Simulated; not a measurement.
# CdO (Monteponite) (Fm-3m) in the unnamed code: notebook, part 2 of 2

unnamed code.

**3. Single point, HSE06, 12.19 Å³/atom (volume scaled by 0.94)**

File input:

```
crystal:
  lattice:
    - [0.0, 2.3015375624, 2.3015375624]
    - [2.3015375624, 0.0, 2.3015375624]
    - [2.3015375624, 2.3015375624, 0.0]
  atoms:
    - { symbol: Cd, position: [0.0, 0.0, 0.0] }
    - { symbol: O, position: [0.5, 0.5, 0.5] }
hamiltonian:
  xc: hse06
  pseudopotentials: { kind: paw }
kpoints:
  mp_grid: { grid: [6, 6, 6] }
scf:
  occupations: { method: fermi_dirac, width: 0.05 }
output:
  forces: true
  stress: true
  eigenvalues: true
```

Potentials or basis: unnamed-code PAW.

Standard output:

```text
Warning: output.stress: scf.convergence.dr2_threshold = 1e-7 eV (the SCF's general default) is looser than the 2e-10 eV advised for a printed stress (1e-10 eV for each atom of the cell: 2). What an SCF threshold leaves in a stress goes as its square root, and in the free energy as the threshold itself, and one threshold admits the most on a small cell: of the crystals measured, under no hybrid functional and no lock of the moments, on runs that ended without the residual-converged pass, on stresses that held no estimate of that error, the worst erred by over 100 MPa in a component at 1e-7 eV an atom and by under 5 at 1e-10. Set scf.convergence.dr2_threshold to 2e-10 eV or tighter. The threshold is an SCF's pass mark: one that does not reach it within its budget of iterations ends unconverged, or closes short of it on a stop that the run arms, and scf.convergence.dr2_threshold's page says what that costs each kind of run
Warning: output.stress: scf.exx.energy_threshold = 1e-6 eV is looser than the 2e-8 eV advised for a stress under a hybrid functional (1e-8 eV for each atom of the cell: 2). Every SCF of the exchange loop can meet its threshold on dr2 while the loop round them stops early: no threshold on dr2 bounds what that leaves in the stress. Set scf.exx.energy_threshold to 2e-8 eV or tighter. The threshold is the loop's pass mark: a loop that does not reach it within its budget of cycles ends unconverged, and scf.exx.energy_threshold's page has the law
GPUs: using 1 of 1 available (devices: 1).
Engine: dft, x86_64-unknown-linux-gnu
Pseudopotentials: kind: paw
Pseudopotential: Cd, paw, valence charge 20, recommended cutoff 420 eV (normal), Cd.paw
Pseudopotential: O, paw, valence charge 6, recommended cutoff 420 eV (normal), O.paw
Functional definition: HSE06
  parameter a = 0.25
  parameter omega = 0.11/bohr
  exchange = pbe_x - a*pbe_x_sr(omega) + a*exact_x_sr(omega)
  correlation = pbe_c
device memory: the entry about to start is reckoned to put 0.4 GiB on a device that reports 78.6 GiB free (of which the cap on the GPU budget leaves the run 18.0 GiB)
GPU FFT provider: cuFFT
GPU libraries: cuBLAS 13.8.2, cuFFT 12.4.0, cuSOLVER 12.3.4
Crystal: 2 atoms, lattice volume = 24.383 Å³
Basis set: ecut = 420 eV, 531 PW (Γ), exchange–correlation on 48×48×48 points (8 copies of the dense FFT grid, shifted against one another)
Bands: 17, of which v1, the nominal top of the filled ones, is band 13 counted from 1 (12 counted from 0)
Symmetry: 48 space group operations
Space group: Fm-3m (ITA 225), of the structure as read, at distance tolerance 2.9e-5 Å
k-points: 16 of 216
Non-local potential: Cd, projectors of the file, l = 0: 3, l = 1: 2, l = 2: 2, l = 3: 1
Non-local potential: O, projectors of the file, l = 0: 2, l = 1: 2, l = 2: 1
PAW form: soft (Blöchl's): semilocal exchange-correlation on the pseudo side does not see the compensation charge
PAW frozen core: Cd, regenerated for the run's functional, and the local potential with it (the file was generated under x = pbe(κ = 0.804, μ = 0.2195149727645171), c = pbe(β = 0.06672455060314922))
PAW frozen core: O, regenerated for the run's functional, and the local potential with it (the file was generated under x = pbe(κ = 0.804, μ = 0.2195149727645171), c = pbe(β = 0.06672455060314922))
PAW one-centre angular grid: Cd, 590 points (default); XC on 64 Gauss nodes
PAW one-centre angular grid: O, 110 points (default); XC on 96 Gauss nodes
Initial density: superposition of atomic densities (neutral atoms: chi_scale 0, normalization atom), corrected by the library's trained network
Initial wavefunctions: pseudopotential atomic-orbital guess
GPU buffer pool allocated for 13824 grid points (all kernels)
GPU transforms: local potential and band sums: pruned to the plane-wave sphere, on 24×24×24
Functional: x = pbe(κ = 0.804, μ = 0.2195149727645171), c = pbe(β = 0.06672455060314922), warm-up for x = pbe(κ = 0.804, μ = 0.2195149727645171) + 0.25 (exact − pbe) at short range (hse, ω = 0.20786987370883472 Å⁻¹), c = pbe(β = 0.06672455060314922); HSE06 as pw.x's `hse` composes it (authors' and Libxc's form: `xc: wpbeh`)
SCF iter   1: F=—  HF=-8821.309442 eV  |F-HF|=—  |Δ(HF+E_count)|=         —  Δρ=1.39e-3  dr2=2.46e-4  ethr=1.77e-3  ⟨swp⟩=7.1  Hψ=1159  notcnv=0
preconditioner: auto → none  [insulator: Δε(μ)=1.649 eV  Ē_g=15.950 eV  σ=0.050 eV  W_gap=0.92  n_scr=14 (ndim 8)  ℏωp=31.9 eV  f_vac=0.000  D(μ)=0.17/eV (n_scr^D=0)]
iter 2 solved again at ethr=6.09e-8 eV; its pass at ethr=9.45e-7 eV (dr2=1.58e-5 eV) is discarded
SCF iter   2: F=—  HF=-8821.309530 eV  |F-HF|=—  |Δ(HF+E_count)|=   8.81e-5  Δρ=4.42e-4  dr2=1.54e-5  ethr=6.09e-8  ⟨swp⟩=2.0  Hψ=1219  notcnv=0
SCF iter   3: F=—  HF=-8821.309555 eV  |F-HF|=—  |Δ(HF+E_count)|=   2.45e-5  Δρ=1.79e-4  dr2=2.07e-6  ethr=5.92e-8  ⟨swp⟩=3.0  Hψ=522  notcnv=0
SCF iter   4: F=—  HF=-8821.309561 eV  |F-HF|=—  |Δ(HF+E_count)|=   6.87e-6  Δρ=2.63e-5  dr2=5.36e-8  ethr=7.98e-9  ⟨swp⟩=3.0  Hψ=625  notcnv=0
[... 22 lines left out ...]
SCF 2 stopped early in 7 iterations: F = -8824.820013 eV  dr2 = 7.12e-7
hybrid outer 1: dexx = +1.272e-2 eV, tail = 3.57e-5 eV
GPU FFT provider: cuFFT
GPU libraries: cuBLAS 13.8.2, cuFFT 12.4.0, cuSOLVER 12.3.4
GPU buffer pool allocated for 13824 grid points (all kernels)
GPU transforms: local potential and band sums: pruned to the plane-wave sphere, on 24×24×24
Exchange kernel: α = 0.2500, screened, ω = 0.2079 Å⁻¹, Wigner–Seitz truncation, v(0) = 1043.2343 eV·Å³, q-mesh 6×6×6, nearest image of the exchange supercell L = 19.53 Å, pair-density grid 15×15×15, without the augmentation charges, whose exchange is taken in its separable form by FFT convolution over the k-point mesh (sized by the pseudopotential files, 18×18×18 at the most), smooth part of the exact exchange by density-matrix convolution in up to 1.65 GiB of GPU memory as planned if the GPU has room (build and FFT work areas not counted)
Frozen-core exchange: fock
SCF iter   1: F=—  HF=-8824.819963 eV  |F-HF|=—  |Δ(HF+E_count)|=         —  Δρ=7.98e-5  dr2=6.88e-7  ethr=6.86e-7  ⟨swp⟩=3.1  Hψ=636  notcnv=0
preconditioner: auto → none  [insulator: Δε(μ)=1.081 eV  Ē_g=18.435 eV  σ=0.050 eV  W_gap=1.00  n_scr=14 (ndim 8)  ℏωp=31.9 eV  f_vac=0.002  D(μ)=0.00/eV (n_scr^D=0)]
SCF iter   2: F=—  HF=-8824.819963 eV  |F-HF|=—  |Δ(HF+E_count)|=   2.28e-8  Δρ=3.23e-5  dr2=1.14e-7  ethr=2.38e-9  ⟨swp⟩=3.2  Hψ=619  notcnv=0
SCF iter   3: F=—  HF=-8824.819963 eV  |F-HF|=—  |Δ(HF+E_count)|=   2.43e-7  Δρ=6.69e-6  dr2=1.80e-8  ethr=2.22e-10  ⟨swp⟩=3.0  Hψ=614  notcnv=0
SCF iter   4: F=-8824.819963 eV  HF=-8824.819963 eV  |F-HF|=1.27e-11  |Δ(HF+E_count)|=   3.38e-9  Δρ=4.67e-7  dr2=1.26e-10  ethr=4.48e-11  ⟨swp⟩=3.1  Hψ=596  notcnv=0
SCF 3 converged in 4 iterations: F = -8824.819963 eV  dr2 = 1.26e-10
  Residual-converged pass: ⟨swp⟩=3.0  Hψ=507  notcnv=0  max |occ|·‖R‖ = 2.4e-6 eV (tolerance 2.4e-6 eV)  dr2=1.23e-10  dr2_onsite=3.29e-11  max |Δocc| = 3.2e-16
hybrid outer 2: dexx = +3.531e-7 eV, tail = 2.40e-8 eV, Δε = 3.76e-3 eV (about 1.15e-4 eV left of the loop's levels)
hybrid SCF converged: 2 outer / 11 inner (+5 warm-up), last move |dexx| = 3.53e-7 eV, tail = 2.40e-8 eV
Stability not checked: this state was not tested for a lower state beside it, because the functional holds exact exchange (a hybrid, or Hartree-Fock), whose exchange loop this test does not read (fock_operator; see scf.lower_state_search)
Free energy (F): -8824.819963 eV
Frozen-core exchange: fock
Harris-Foulkes:  -8824.819963 eV  (|F-HF|=1.27e-11)
Internal energy: -8824.819962 eV  (E = F + TS)
E sigma→0 (E₀):  -8824.819963 eV
Entropy (-TS):   -0.000001 eV (-0.000 meV/atom)
Fermi energy:    13.527784 eV
--- Per-component energies (eV) ---
  E_band       = -391.077824
  E_kinetic    = 684.183728
  E_local      = -2926.246912  (includes V_loc(G=0)·N_el)
  E_nonlocal   = 83.922373
  E_hartree    = 1368.971963
  E_xc         = -200.513349
  E_vxc        = -250.813418  (∫ρ·V_xc dr)
  E_exx        = -107.968944  (= α·E_x^exact, valence–valence)
  E_paw        = -4190.763462  (= ΣΔE_a)
  E_vpaw       = -504.133479  (= ΣTr[D̂ρ^β])
  E_aug_tail   = 0.002388  (compensation charges beyond the density's cutoff)
  E_ewald      = -3535.779083
  E_core_change = -0.628665  (= ΣΔE_core)
  E_smearing   = -0.000001  (= −TS)
  E_closure    = 0.000001  (closes the sum)
  Σ components = -8824.819963   (vs F -8824.819963, Δ=0.00e0)
--- Forces (eV/Å), atoms counted from 1 ---
  atom   1  Cd    -0.00000000    -0.00000000     0.00000000
  atom   2  O     -0.00000000    -0.00000000     0.00000000
  max |Σ_I F_I| component: 1.73e-26 eV/Å
--- Stress (GPa, compression-positive) ---
       11.186698      -0.000000      -0.000000
       -0.000000      11.186698       0.000000
        0.000000       0.000000      11.186698
  P = ⅓ Tr σ = 11.1867 GPa (111.867 kbar)
--- Band table (eV; the first three rows and the last of 16) ---
  k-point 0: bands = ["-92.1914", "-51.9565", "-51.9565", "-51.9565", "-6.5200", "5.2812", "5.2812", "5.2812", "5.5719", "5.5719", "11.2658", "11.2658", "11.2658", "14.0074", "29.0607", "32.1921", "32.1921"]
  k-point 1: bands = ["-92.1909", "-51.9628", "-51.9574", "-51.9574", "-6.3009", "5.1291", "5.1958", "5.1958", "5.4969", "5.4969", "9.8270", "11.7103", "11.7103", "15.9128", "26.8954", "30.5419", "30.5419"]
  k-point 2: bands = ["-92.1900", "-51.9757", "-51.9593", "-51.9593", "-5.8251", "4.5654", "4.7092", "4.7092", "5.7677", "5.7677", "8.7829", "12.5314", "12.5314", "18.1512", "23.7744", "27.9848", "27.9848"]
  k-point 15: bands = ["-92.1890", "-51.9767", "-51.9698", "-51.9665", "-5.6780", "4.8978", "5.1775", "5.4605", "6.0958", "6.3416", "8.8020", "9.8354", "10.7147", "20.4520", "23.6582", "24.4261", "26.9242"]
```

Run time: 18 s. Hardware: 1 × NVIDIA H100 80GB HBM3 with 2 threads of AMD EPYC 7R13 (Zen 3), shared host; peak memory 1.6 GiB.

What came out:

```
Free energy            : -8824.8200 eV
Pressure               : 11.2 GPa
Band gap on the k mesh : 1.08 eV, indirect (least direct gap 2.74 eV)
```

Caveat: the pressure holds a Pulay correction of +0.6 GPa for the finite cutoff; the PAW data sets come from PBE, with cores solved anew for the run's functional, which leaves a small shift of forces and pressure; the thresholds are loose for stress.

**4. Single point, HSE06, 12.45 Å³/atom (volume scaled by 0.96)**

Changes to input since step 3:

```diff
@@ -2,5 +2,5 @@
   lattice:
-    - [0.0, 2.3015375624, 2.3015375624]
-    - [2.3015375624, 0.0, 2.3015375624]
-    - [2.3015375624, 2.3015375624, 0.0]
+    - [0.0, 2.3177461075, 2.3177461075]
+    - [2.3177461075, 0.0, 2.3177461075]
+    - [2.3177461075, 2.3177461075, 0.0]
   atoms:
```

It took 19 s on 1 × NVIDIA H100 80GB HBM3 with 2 threads of AMD EPYC 7R13 (Zen 3), shared host; peak memory 1.6 GiB.

Results (log left out):

* Free energy: -8824.8497 eV
* Pressure: 7.2 GPa
* Band gap on the k mesh: 1.02 eV, indirect (least direct gap 2.59 eV)

Caveat: the pressure holds a Pulay correction of +0.6 GPa for the finite cutoff; the PAW data sets come from PBE, with cores solved anew for the run's functional, which leaves a small shift of forces and pressure; the thresholds are loose for stress.

**5. Single point, HSE06, 12.71 Å³/atom (volume scaled by 0.98)**

Changes to input since step 4:

```diff
@@ -2,5 +2,5 @@
   lattice:
-    - [0.0, 2.3177461075, 2.3177461075]
-    - [2.3177461075, 0.0, 2.3177461075]
-    - [2.3177461075, 2.3177461075, 0.0]
+    - [0.0, 2.3337310685, 2.3337310685]
+    - [2.3337310685, 0.0, 2.3337310685]
+    - [2.3337310685, 2.3337310685, 0.0]
   atoms:
@@ -19 +19,5 @@
   eigenvalues: true
+  write_density: true
+  write_potential: true
+  elf: true
+  volumetric_format: npy
```

It took 15 s on 1 × NVIDIA H100 80GB HBM3 with 2 threads of AMD EPYC 7R13 (Zen 3), shared host; peak memory 1.6 GiB.

Results (log left out):

| Item | Value |
| --- | --- |
| Free energy | -8824.8675 eV |
| Pressure | 3.7 GPa |
| Band gap on the k mesh | 0.97 eV, indirect (least direct gap 2.44 eV) |

Caveat: the pressure holds a Pulay correction of +0.6 GPa for the finite cutoff; the PAW data sets come from PBE, with cores solved anew for the run's functional, which leaves a small shift of forces and pressure; the thresholds are loose for stress.

**6. Single point, HSE06, 12.97 Å³/atom**

File input:

```
crystal:
  lattice:
    - [0.0, 2.3495, 2.3495]
    - [2.3495, 0.0, 2.3495]
    - [2.3495, 2.3495, 0.0]
  atoms:
    - { symbol: Cd, position: [0.0, 0.0, 0.0] }
    - { symbol: O, position: [0.5, 0.5, 0.5] }
hamiltonian:
  xc: hse06
  pseudopotentials: { kind: paw }
kpoints:
  mp_grid: { grid: [6, 6, 6] }
scf:
  occupations: { method: fermi_dirac, width: 0.05 }
output:
  forces: true
  stress: true
  eigenvalues: true
```

Potentials or basis: unnamed-code PAW.

Run time: 11 s. Hardware: 1 × NVIDIA H100 80GB HBM3 with 2 threads of AMD EPYC 7R13 (Zen 3), shared host; peak memory 1.6 GiB.

The run converged. Its results:

```
Free energy            : -8824.8747 eV
Pressure               : 0.6 GPa
Band gap on the k mesh : 0.91 eV, indirect (least direct gap 2.30 eV)
```

Caveat: the pressure holds a Pulay correction of +0.5 GPa for the finite cutoff; the PAW data sets come from PBE, with cores solved anew for the run's functional, which leaves a small shift of forces and pressure; the thresholds are loose for stress.

**7. Single point, HSE06, 13.23 Å³/atom (volume scaled by 1.02)**

Changes to input since step 6:

```diff
@@ -2,5 +2,5 @@
   lattice:
-    - [0.0, 2.3495, 2.3495]
-    - [2.3495, 0.0, 2.3495]
-    - [2.3495, 2.3495, 0.0]
+    - [0.0, 2.3650600561, 2.3650600561]
+    - [2.3650600561, 0.0, 2.3650600561]
+    - [2.3650600561, 2.3650600561, 0.0]
   atoms:
```

Run time: 18 s. Hardware: 1 × NVIDIA H100 80GB HBM3 with 2 threads of AMD EPYC 7R13 (Zen 3), shared host; peak memory 1.6 GiB.

Results (log left out):

- Free energy: -8824.8718 eV
- Pressure: -2.2 GPa
- Band gap on the k mesh: 0.86 eV, indirect (least direct gap 2.17 eV)

Caveat: the pressure holds a Pulay correction of +0.5 GPa for the finite cutoff; the PAW data sets come from PBE, with cores solved anew for the run's functional, which leaves a small shift of forces and pressure; the thresholds are loose for stress.

**8. Single point, HSE06, 13.49 Å³/atom (volume scaled by 1.04)**

Changes to input since step 7:

```diff
@@ -2,5 +2,5 @@
   lattice:
-    - [0.0, 2.3650600561, 2.3650600561]
-    - [2.3650600561, 0.0, 2.3650600561]
-    - [2.3650600561, 2.3650600561, 0.0]
+    - [0.0, 2.3804180193, 2.3804180193]
+    - [2.3804180193, 0.0, 2.3804180193]
+    - [2.3804180193, 2.3804180193, 0.0]
   atoms:
```

Wall time 17 s (1 × NVIDIA H100 80GB HBM3 with 2 threads of AMD EPYC 7R13 (Zen 3), shared host); peak memory 1.6 GiB.

The run converged. Its results:

- Free energy: -8824.8608 eV
- Pressure: -4.7 GPa
- Band gap on the k mesh: 0.81 eV, indirect (least direct gap 2.04 eV)

Caveat: the pressure holds a Pulay correction of +0.5 GPa for the finite cutoff; the PAW data sets come from PBE, with cores solved anew for the run's functional, which leaves a small shift of forces and pressure; the thresholds are loose for stress.

**9. Single point, HSE06, 13.75 Å³/atom (volume scaled by 1.06)**

Changes to input since step 8:

```diff
@@ -2,5 +2,5 @@
   lattice:
-    - [0.0, 2.3804180193, 2.3804180193]
-    - [2.3804180193, 0.0, 2.3804180193]
-    - [2.3804180193, 2.3804180193, 0.0]
+    - [0.0, 2.3955803263, 2.3955803263]
+    - [2.3955803263, 0.0, 2.3955803263]
+    - [2.3955803263, 2.3955803263, 0.0]
   atoms:
@@ -19 +19,5 @@
   eigenvalues: true
+  write_density: true
+  write_potential: true
+  elf: true
+  volumetric_format: npy
```

Potentials or basis: unnamed-code PAW.

It took 14 s on 1 × NVIDIA H100 80GB HBM3 with 2 threads of AMD EPYC 7R13 (Zen 3), shared host; peak memory 1.6 GiB.

The run converged. Its results:

```
Free energy            : -8824.8417 eV
Pressure               : -6.9 GPa
Band gap on the k mesh : 0.76 eV, indirect (least direct gap 1.92 eV)
```

Caveat: the pressure holds a Pulay correction of +0.5 GPa for the finite cutoff; the PAW data sets come from PBE, with cores solved anew for the run's functional, which leaves a small shift of forces and pressure; the thresholds are loose for stress.

**10. Equation of state, HSE06**

This step only gathers the single runs of the series.

What came out:

| Item | Value |
| --- | --- |
| Equilibrium volume | 13.03 Å³/atom |
| Bulk modulus | 146 GPa |
| Pressure derivative of the bulk modulus | 4.4 |

Energy against volume, from the lowest point:
| volume (Å³/atom) | energy (meV/atom) |
| --- | --- |
| 12.191 | 27.38 |
| 12.451 | 12.48 |
| 12.710 | 3.62 |
| 12.970 | 0.00 |
| 13.229 | 1.46 |
| 13.488 | 6.94 |
| 13.748 | 16.53 |

Caveat: the k mesh is coarse (spacing up to 0.39 Å⁻¹), so the values aren't converged, least of all with exact exchange; the PAW data sets were made with another functional, which shifts forces and pressure a little. Zero-point motion and thermal expansion aren't in these numbers.
